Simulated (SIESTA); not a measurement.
# MnAu under changes of volume

One of the cells (16.834 Å³/atom); the others are scaled copies at fixed shape and fractional positions:

```
CELL_PARAMETERS angstrom
3.22900 0.00000 0.00000
0.00000 3.22900 0.00000
0.00000 0.00000 3.22900
ATOMIC_POSITIONS crystal
Au 0.00000 0.00000 0.00000
Mn 0.50000 0.50000 0.50000
```

The cell comes from a database or a generator and needn't be the stable form of this composition.

| Quantity | Value |
| --- | --- |
| Program | SIESTA 5.4.2 |
| Functional | PBEsol |
| Potentials or basis | PseudoDojo 0.4 standard (PBEsol files) |
| Basis | DZP (energy shift 0.003 Ry; two zetas on semicore shells) |
| Grid cutoff | 800 Ry |
| Energy shift | 0.003 Ry |
| k mesh | 8 × 8 × 8 |
| Occupations | fermi-dirac, width 0.05 eV |
| Spin | collinear spin, ferromagnetic start |
| Starting moments | [0.0, 4.0] μB |

```csv
volume (Å³/atom),energy over the lowest point (meV/atom),pressure (GPa),moment (μB per cell)
15.513,2.28,2.7,3.94
15.843,0.00,-0.2,3.98
16.173,3.22,-2.7,4.04
16.834,?,?,?
17.164,39.92,-8.8,4.18
17.494,59.73,-10.5,4.22
```

**Question.** What does the run at 16.834 Å³/atom give?

**Answer.** Energy over the lowest point 23.59 meV/atom; pressure -7.0 GPa; moment 4.14 μB per cell.

Worked out: A Birch-Murnaghan fit of order 3 (a polynomial in V^(-2/3)) to the other rows has its minimum at 15.81 Å³/atom with B0 = V·E''(V) = 127 GPa and B' = 4.2. It gives 23.64 meV/atom at 16.834 Å³/atom, against the run's 23.59, and -dE/dV = -7.0 GPa, against -7.0. A straight line through the other rows of the moment, of slope 0.144 μB per Å³/atom, gives 4.13 μB, against the run's 4.14.

Energies are extrapolated to zero smearing.

Caveats: short orbitals over semicore shells can move pressures by several GPa; the basis of atomic orbitals isn't converged, which shifts pressures, moduli and gaps.

Cost: 6 timed runs behind this (PBEsol single point; inputs of 2 atoms) took 68 to 82 s of wall time each (median 72 s), on one thread of Arm Neoverse V2. Launch command of the longest: `siesta < MnAu.fdf > MnAu.out 2>&1`. The hosts were shared with other jobs.
